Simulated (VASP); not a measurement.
MoPd2, 6 atoms in the cell. The structure is orthorhombic, space group Immm (No. 71). Conventional cell: a = 2.773 Å, b = 3.984 Å, c = 8.147 Å, α = 90.00°, β = 90.00°, γ = 90.00°. Mo (site symmetry mmm) has 10 Pd at 2.73 to 2.78 Å and 2 Mo at 2.77 Å as nearest neighbours. Around Pd (site symmetry mm2) lie 7 Pd at 2.69 to 2.79 Å and 5 Mo at 2.73 to 2.78 Å. The cell comes from a database or a generator and needn't be the stable form of this composition. The cell isn't the ideal one: uniaxial strain along c, a, b and atoms relaxed: -1.5 %.

- Program: VASP 6.6.1
- Task: single point
- Functional: PBE
- Potentials or basis: VASP PAW PBE potentials, release 64 (Mo_sv, Pd)
- Cutoff: 520 eV
- k mesh: 12 × 10 × 4
- Occupations: gaussian, width 0.1 eV
- Spin: no spin polarisation
- Dipole correction: no
- Further INCAR settings: ALGO = Fast; EDIFF = 1e-07; NBANDS = 43

Potentials or basis: VASP PAW PBE potentials, release 64 (Mo_sv, Pd).

Command:

```console
$ cat potpaw_PBE.64/Mo_sv/POTCAR potpaw_PBE.64/Pd/POTCAR > POTCAR
$ mpirun -np 1 vasp_std > vasp.out
```

Hardware: 1 thread of AMD EPYC 7R13 Processor (Zen 3), with other jobs on the host.

Problem. How long does it take, and how much memory?

Solution. Wall time 9.3 min on 1 thread of AMD EPYC 7R13 Processor (Zen 3) (shared host), peak memory 0.46 GiB. Counts: scf iterations 17, k points 126.
